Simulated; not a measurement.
# Two states of NiF2

```
CELL_PARAMETERS angstrom
4.70520 0.00000 0.00000
0.00000 4.70520 0.00000
0.00000 0.00000 3.12054
ATOMIC_POSITIONS crystal
Ni 0.00000 0.00000 0.00000
Ni 0.50000 0.50000 0.50000
F 0.30120 0.30120 0.00000
F 0.19880 0.80120 0.50000
F 0.69880 0.69880 0.00000
F 0.80120 0.19880 0.50000
```

Level: PBE0; 420 eV; 4×4×6 Γ-centred mesh; fermi-dirac occupations (width 0.1 eV); the program, fixed geometry.

State A: Ni1 up, Ni2 down (collinear spin). State B: Ni1 up, Ni2 up (collinear spin).

Q: Compare the two self-consistent states.

A: State A is lower by 5.8 meV an atom at zero smearing.

```tsv
state	free energy (meV/atom)	largest moment in a small sphere (μB)	net moment (μB/cell)	gap on mesh (eV)	pressure (GPa)	largest force (eV/Å)
A	0.0	1.76	0.00	6.78	-3.2	0.22
B	5.8	1.77	4.00	6.31	-3.0	0.24
```

Origin: a database entry at a rescaled volume. Caveats: gaps of Fe, Co and Ni magnets come out low on these datasets; the exchange threshold is loose for a stress; the SCF threshold is loose for a stress.

Cost: of two timed runs behind this (inputs of 6 atoms), the shorter took 78 s of wall time and the longer 82 s, on 2 threads (processor not recorded). The program was a development build.
